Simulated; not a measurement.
# TmCu (Pm-3m): equation of state

Aim: energy against volume of TmCu in PBE, for its equilibrium volume and stiffness.

All numbers are computed with an electronic-structure code; they aren't measurements. Logs are shortened: lines on timing, memory, paths and dates and some standing lists are left out, and cuts for length are marked.

## Step 1: The crystal as given

Symmetry: Pm-3m, No. 221, cubic system. Conventional cell: a = 3.384 Å, b = 3.384 Å, c = 3.384 Å, α = 90.00°, β = 90.00°, γ = 90.00°. Tm (site symmetry m-3m) is surrounded by 8 Cu at 2.93 Å. Around Cu (site symmetry m-3m) lie 8 Tm at 2.93 Å.

The cell comes from a database or a generator and needn't be the stable form of this composition.

## Step 2: Single point, PBE, collinear spin, ferromagnetic start, 18.22 Å³/atom (volume scaled by 0.94)

input.yaml reads:

```yaml
crystal:
  lattice:
    - [3.3153962838, 0.0, 0.0]
    - [0.0, 3.3153962838, 0.0]
    - [0.0, 0.0, 3.3153962838]
  atoms:
    - { symbol: Tm, position: [0.5, 0.5, 0.5], spin: 2.0 }
    - { symbol: Cu, position: [0.0, 0.0, 0.0], spin: 0.6 }
hamiltonian:
  xc: pbe
  pseudopotentials: { kind: paw }
magnetization:
  spin_polarized: true
kpoints:
  mp_grid: { grid: [8, 8, 8] }
scf:
  occupations: { method: fermi_dirac, width: 0.05 }
output:
  forces: true
  stress: true
  eigenvalues: true
```

Potentials or basis: built-in PAW.

Launch:

```console
$ dft run input.yaml --threads 2 --pin off --max-ram 5120MiB --backend cpu --events-out ev --progress --plain --runs-dir out
```

What it wrote:

```text
Warning: RAYON_NUM_THREADS=2 ignored (pool sized by the plan → 2); use --threads N
Engine: dft, x86_64-unknown-linux-gnu
Pseudopotentials: kind: paw
Pseudopotential: Tm, paw, valence charge 23, recommended cutoff 420 eV (normal), Tm.paw
Pseudopotential: Cu, paw, valence charge 19, recommended cutoff 420 eV (normal), Cu.paw
Functional definition: PBE
  parameter kappa = 0.804
  parameter beta = 0.06672455060314922
  exchange = pbe_x(kappa = kappa, mu = beta*pi^2/3)
  correlation = pbe_c(beta = beta)
Crystal: 2 atoms, lattice volume = 36.442 Å³
Basis set: ecut = 420 eV, 739 PW (Γ), exchange–correlation on 48×48×48 points (8 copies of the dense FFT grid, shifted against one another)
Bands: 27, of which v1, the nominal top of the filled ones, is band 21 counted from 1 (20 counted from 0)
Symmetry: 48 space group operations
Space group: Pm-3m (ITA 221), of the structure as read, at distance tolerance 3.3e-5 Å
Magnetic group: BNS 221.92 (UNI 1594), of the structure as read, at distance tolerance 3.3e-5 Å
k-points: 35 of 512
Non-local potential: Tm, projectors of the file, l = 0: 3, l = 1: 2, l = 2: 2, l = 3: 3
Non-local potential: Cu, projectors of the file, l = 0: 3, l = 1: 2, l = 2: 3, l = 3: 1
PAW form: soft (Blöchl's): semilocal exchange-correlation on the pseudo side does not see the compensation charge
PAW one-centre angular grid: Tm, 590 points (default); XC on 64 Gauss nodes
PAW one-centre angular grid: Cu, 590 points (default); XC on 64 Gauss nodes
Initial density: superposition of atomic densities (chi_scale 0.1, normalization cell)
Starting moments: Σ|m| = 2.6 μB on 2 of 2 sites
Initial wavefunctions: pseudopotential atomic-orbital guess
Functional: x = pbe(κ = 0.804, μ = 0.2195149727645171), c = pbe(β = 0.06672455060314922)
SCF iter   1: F=—  HF=-19538.832891 eV  |F-HF|=—  |Δ(HF+E_count)|=         —  Δρ=1.48e-1 (↑1.44e-1 ↓1.48e-1)  dr2=2.21e1  dr2_m=7.80e-2  M=1.773 μB ∫|m|=1.773 μB  β_m=0.30  ethr=3.10e-3  ⟨swp⟩=5.2  Hψ=9040  notcnv=0
Mixer restart at iter 1: flushing history
preconditioner: auto → Kerker (q_TF=auto, 2.794 Å⁻¹)  [metal: Δε(μ)=0.002 eV  Ē_g=9.185 eV  σ=0.050 eV  W_gap=0.01  n_scr=18 (ndim 8)  ℏωp=34.8 eV  f_vac=0.000  D(μ)=14.06/eV (n_scr^D=364)]
spin=Collinear: Kerker preconditioning applied to the charge; magnetization (m = ρ↑ − ρ↓) channel mixes plain (no charge-response kernel on spin).
SCF iter   2: F=—  HF=-19537.788467 eV  |F-HF|=—  |Δ(HF+E_count)|=    1.04e0  Δρ=4.98e-2 (↑4.69e-2 ↓4.98e-2)  dr2=1.59e0  dr2_m=3.27e-2  M=1.703 μB ∫|m|=1.740 μB  β_m=0.26  ethr=3.10e-3  ⟨swp⟩=3.6  Hψ=6084  notcnv=0  defer=23
SCF iter   3: F=—  HF=-19536.956470 eV  |F-HF|=—  |Δ(HF+E_count)|=   8.32e-1  Δρ=1.67e-2 (↑1.67e-2 ↓1.28e-2)  dr2=1.93e-1  dr2_m=2.33e-2  M=1.682 μB ∫|m|=1.715 μB  β_m=0.41  ethr=3.10e-3  ⟨swp⟩=3.0  Hψ=4348  notcnv=0  defer=10
SCF iter   4: F=—  HF=-19536.864098 eV  |F-HF|=—  |Δ(HF+E_count)|=         —  Δρ=1.07e-2 (↑1.07e-2 ↓1.06e-2)  dr2=1.27e-1  dr2_m=5.58e-3  M=1.580 μB ∫|m|=1.605 μB  β_m=0.41  ethr=4.59e-4  ⟨swp⟩=3.1  Hψ=4702  notcnv=0  defer=27
Mixer restart at iter 4: flushing history
SCF iter   5: F=—  HF=-19536.858965 eV  |F-HF|=—  |Δ(HF+E_count)|=   5.13e-3  Δρ=5.94e-3 (↑5.94e-3 ↓5.45e-3)  dr2=1.82e-2  dr2_m=3.57e-3  M=1.531 μB ∫|m|=1.553 μB  β_m=0.43  ethr=3.03e-4  ⟨swp⟩=2.8  Hψ=3526  notcnv=0  defer=27
SCF iter   6: F=—  HF=-19536.862866 eV  |F-HF|=—  |Δ(HF+E_count)|=   3.90e-3  Δρ=3.83e-3 (↑3.83e-3 ↓3.75e-3)  dr2=1.07e-2  dr2_m=2.19e-3  M=1.494 μB ∫|m|=1.512 μB  β_m=0.59  ethr=4.34e-5  ⟨swp⟩=2.8  Hψ=4233  notcnv=0  defer=36
SCF iter   7: F=—  HF=-19536.898101 eV  |F-HF|=—  |Δ(HF+E_count)|=   3.52e-2  Δρ=4.36e-3 (↑3.93e-3 ↓4.36e-3)  dr2=1.16e-2  dr2_m=1.21e-3  M=1.413 μB ∫|m|=1.424 μB  β_m=0.73  ethr=2.55e-5  ⟨swp⟩=2.2  Hψ=3473  notcnv=0  defer=43
SCF iter   8: F=—  HF=-19536.888806 eV  |F-HF|=—  |Δ(HF+E_count)|=   9.29e-3  Δρ=2.64e-3 (↑9.57e-4 ↓2.64e-3)  dr2=1.12e-3  dr2_m=8.40e-4  M=1.361 μB ∫|m|=1.371 μB  β_m=0.90  ethr=2.55e-5  ⟨swp⟩=2.1  Hψ=3293  notcnv=0  defer=42
SCF iter   9: F=—  HF=-19536.879145 eV  |F-HF|=—  |Δ(HF+E_count)|=         —  Δρ=7.94e-3 (↑1.59e-3 ↓7.94e-3)  dr2=3.07e-3  dr2_m=6.36e-3  M=1.326 μB ∫|m|=1.406 μB  β_m=0.90  ethr=2.66e-6  ⟨swp⟩=3.0  Hψ=4150  notcnv=0  defer=45
[... 41 lines left out ...]
SCF iter  14: F=—  HF=-19536.978199 eV  |F-HF|=—  |Δ(HF+E_count)|=   1.40e-2  Δρ=8.61e-3 (↑3.06e-3 ↓8.61e-3)  dr2=2.72e-2  dr2_m=3.33e-3  M=1.488 μB ∫|m|=1.499 μB  β_m=0.90  ethr=1.84e-6  ⟨swp⟩=5.5  Hψ=9558  notcnv=0  defer=41
SCF iter  15: F=—  HF=-19536.996960 eV  |F-HF|=—  |Δ(HF+E_count)|=   1.88e-2  Δρ=8.33e-3 (↑6.04e-3 ↓8.33e-3)  dr2=4.56e-2  dr2_m=3.08e-3  M=1.442 μB ∫|m|=1.461 μB  β_m=0.28  ethr=1.84e-6  ⟨swp⟩=3.9  Hψ=8192  notcnv=0  defer=43
SCF iter  16: F=—  HF=-19536.991310 eV  |F-HF|=—  |Δ(HF+E_count)|=   5.65e-3  Δρ=2.94e-3 (↑1.38e-3 ↓2.94e-3)  dr2=2.59e-3  dr2_m=1.36e-3  M=1.413 μB ∫|m|=1.443 μB  β_m=0.67  ethr=1.84e-6  ⟨swp⟩=3.6  Hψ=6841  notcnv=0  defer=43
SCF iter  17: F=—  HF=-19536.991522 eV  |F-HF|=—  |Δ(HF+E_count)|=   2.12e-4  Δρ=7.35e-4 (↑7.35e-4 ↓7.11e-4)  dr2=5.78e-5  dr2_m=1.57e-4  M=1.423 μB ∫|m|=1.454 μB  β_m=0.84  ethr=1.84e-6  ⟨swp⟩=2.1  Hψ=4869  notcnv=0  defer=50
SCF iter  18: F=—  HF=-19536.992638 eV  |F-HF|=—  |Δ(HF+E_count)|=   1.12e-3  Δρ=4.01e-4 (↑4.01e-4 ↓2.87e-4)  dr2=1.45e-5  dr2_m=3.59e-5  M=1.401 μB ∫|m|=1.443 μB  β_m=0.92  ethr=1.38e-7  ⟨swp⟩=3.4  Hψ=5862  notcnv=0  defer=51
SCF iter  19: F=—  HF=-19536.992749 eV  |F-HF|=—  |Δ(HF+E_count)|=   1.11e-4  Δρ=2.81e-4 (↑7.57e-5 ↓2.81e-4)  dr2=2.65e-5  dr2_m=3.75e-6  M=1.384 μB ∫|m|=1.437 μB  β_m=0.96  ethr=3.45e-8  ⟨swp⟩=4.1  Hψ=6740  notcnv=0  defer=53
SCF iter  20: F=—  HF=-19536.992780 eV  |F-HF|=—  |Δ(HF+E_count)|=   3.07e-5  Δρ=4.13e-5 (↑2.72e-5 ↓4.13e-5)  dr2=1.31e-6  dr2_m=4.64e-8  M=1.388 μB ∫|m|=1.439 μB  β_m=0.97  ethr=3.45e-8  ⟨swp⟩=3.2  Hψ=5011  notcnv=0  defer=51
SCF iter  21: F=—  HF=-19536.992780 eV  |F-HF|=—  |Δ(HF+E_count)|=   6.12e-8  Δρ=6.97e-6 (↑6.97e-6 ↓6.39e-6)  dr2=2.89e-8  dr2_m=1.84e-9  M=1.388 μB ∫|m|=1.439 μB  β_m=0.99  ethr=3.12e-9  ⟨swp⟩=2.4  Hψ=4625  notcnv=0  defer=51
SCF iter  22: F=—  HF=-19536.992780 eV  |F-HF|=—  |Δ(HF+E_count)|=   5.81e-8  Δρ=5.51e-6 (↑5.51e-6 ↓4.77e-6)  dr2=1.18e-8  dr2_m=4.77e-9  M=1.388 μB ∫|m|=1.439 μB  β_m=0.99  ethr=6.89e-11  ⟨swp⟩=2.5  Hψ=4625  notcnv=0  defer=51
SCF iter  23: F=—  HF=-19536.992780 eV  |F-HF|=—  |Δ(HF+E_count)|=   2.31e-8  Δρ=7.63e-6 (↑3.31e-6 ↓7.63e-6)  dr2=1.66e-8  dr2_m=4.80e-9  M=1.388 μB ∫|m|=1.439 μB  β_m=1.00  ethr=2.80e-11  ⟨swp⟩=3.4  Hψ=5857  notcnv=0  defer=51
SCF iter  24: F=—  HF=-19536.992780 eV  |F-HF|=—  |Δ(HF+E_count)|=   5.00e-8  Δρ=2.50e-6 (↑2.50e-6 ↓2.15e-6)  dr2=3.45e-9  dr2_m=4.72e-10  M=1.388 μB ∫|m|=1.439 μB  β_m=1.00  ethr=2.80e-11  ⟨swp⟩=3.2  Hψ=5374  notcnv=0  defer=51
SCF iter  25: F=—  HF=-19536.992780 eV  |F-HF|=—  |Δ(HF+E_count)|=   3.78e-9  Δρ=4.48e-6 (↑1.91e-6 ↓4.48e-6)  dr2=9.62e-9  dr2_m=1.35e-9  M=1.388 μB ∫|m|=1.439 μB  β_m=0.88  ethr=8.21e-12  ⟨swp⟩=3.3  Hψ=5443  notcnv=0  defer=51
iter 26 did not close the SCF: its close was put off for a magnetic moment that had not settled (scf_convergence_deferred on its scf_iter line)
SCF iter  26: F=-19536.992780 eV  HF=-19536.992780 eV  |F-HF|=8.82e-8  |Δ(HF+E_count)|=   5.89e-9  Δρ=1.80e-5 (↑2.73e-6 ↓1.80e-5)  dr2=8.51e-8  dr2_m=2.77e-8  M=1.388 μB ∫|m|=1.439 μB  β_m=0.94  ethr=8.21e-12  ⟨swp⟩=7.2  Hψ=12146  notcnv=0
SCF iter  27: F=-19536.992780 eV  HF=-19536.992780 eV  |F-HF|=3.78e-10  |Δ(HF+E_count)|=   2.69e-9  Δρ=9.64e-7 (↑2.80e-7 ↓9.64e-7)  dr2=3.26e-10  dr2_m=7.06e-11  M=1.388 μB ∫|m|=1.439 μB  ethr=8.21e-12  ⟨swp⟩=2.9  Hψ=8096  notcnv=0
SCF 2 converged in 27 iterations: F = -19536.992780 eV  dr2 = 3.26e-10
SCF converged after 27 iterations
Magnetization: 1.3878 μB (21.6939 up, 20.3061 down)
Absolute magnetization: 1.4369 μB (∫|ρ↑−ρ↓|, with the PAW one-centre terms)
Spin contamination: 0.0796 ħ² per cell (⟨S²⟩ above its minimum at these occupations)
Per-site moments (μB) at R_I (Å): [(1.4094755771282697, 1.1843771797206206), (-0.012955625352097117, 1.1843771797206206)]
Free energy (F): -19536.992780 eV
Harris-Foulkes:  -19536.992780 eV  (|F-HF|=3.78e-10)
Internal energy: -19536.915554 eV  (E = F + TS)
E sigma→0 (E₀):  -19536.954167 eV
Entropy (-TS):   -0.077226 eV (-38.613 meV/atom)
Fermi energy:    15.985234 eV
--- Per-component energies (eV) ---
  E_band       = -268.815246
  E_kinetic    = 663.047907
  E_local      = -9764.946353  (includes V_loc(G=0)·N_el)
  E_nonlocal   = 1861.231322
  E_hartree    = 4184.051758
  E_xc         = -260.261106
  E_vxc        = -316.978336  (∫ρ·V_xc dr)
  E_paw        = -9214.163976  (= ΣΔE_a)
  E_vpaw       = -1079.274190  (= ΣTr[D̂ρ^β])
  E_aug_tail   = 0.000234  (compensation charges beyond the density's cutoff)
  E_ewald      = -7005.875339
  E_smearing   = -0.077226  (= −TS)
  E_closure    = -0.000000  (closes the sum)
  Σ components = -19536.992780   (vs F -19536.992780, Δ=0.00e0)
--- Forces (eV/Å), atoms counted from 1 ---
  atom   1  Tm     0.00000000    -0.00000000    -0.00000000
  atom   2  Cu    -0.00000000     0.00000000    -0.00000000
  max |Σ_I F_I| component: 6.28e-29 eV/Å
--- Stress (GPa, compression-positive) ---
       10.636411      -0.000000       0.000000
       -0.000000      10.636411       0.000000
        0.000000       0.000000      10.636411
  P = ⅓ Tr σ = 10.6364 GPa (106.364 kbar)
--- Band table (eV; the first three rows and the last of 90) ---
  k-point 0 ↑: bands = ["-96.9085", "-54.2719", "-54.2719", "-54.2719", "-34.3128", "-7.2855", "-7.2855", "-7.2855", "8.8653", "12.1684", "12.1684", "13.0371", "13.0371", "13.0371", "14.2428", "14.2428", "14.2428", "14.7103", "14.7103", "14.7103", "14.7461", "17.3820", "17.3820", "23.0130", "23.0130", "23.0130", "23.2429"]
  k-point 1 ↑: bands = ["-96.9085", "-54.2722", "-54.2719", "-54.2719", "-34.3085", "-7.3786", "-7.2780", "-7.2780", "9.1727", "12.2151", "12.2604", "13.0177", "13.0192", "13.0396", "14.2484", "14.2536", "14.2551", "14.6904", "14.7242", "14.7244", "14.7557", "17.3401", "17.3727", "21.4423", "21.4440", "22.5535", "23.0138"]
  k-point 2 ↑: bands = ["-96.9085", "-54.2728", "-54.2718", "-54.2718", "-34.2980", "-7.5960", "-7.2597", "-7.2597", "10.0268", "12.3303", "12.4709", "12.9740", "12.9788", "13.0453", "14.2633", "14.2804", "14.2827", "14.6452", "14.7597", "14.7630", "14.7794", "16.7082", "17.3474", "20.0715", "20.0738", "22.2576", "23.0159"]
  k-point 44 ↓: bands = ["-96.9165", "-54.2815", "-54.2815", "-54.2815", "-33.6251", "-7.3111", "-7.3111", "-7.3111", "12.7901", "12.7901", "12.7901", "13.3649", "13.3649", "14.6071", "14.6071", "14.6071", "15.0012", "15.4323", "15.4323", "15.4323", "16.0205", "16.0205", "16.0205", "18.7638", "24.0237", "24.0237", "24.0237"]
```

It took 34 s on 2 threads of Intel Xeon at 2.70GHz, shared host; peak memory 0.46 GiB.

What came out:

```
Free energy            : -19536.9928 eV
Pressure               : 10.6 GPa
Band gap on the k mesh : none (metal or under the smearing width)
Net moment             : 1.39 μB per cell
Absolute moment        : 1.44 μB per cell
Site moments           : Tm +1.41; Cu -0.01 μB
```

Caveat: the magnetic or orbital state may not be the lowest; spin-orbit coupling is left out, which moves the levels of the heavy elements; without U or exact exchange the f levels are misplaced, which can close gaps and shift moments and volumes.

(Continued in part 2 of 2.)
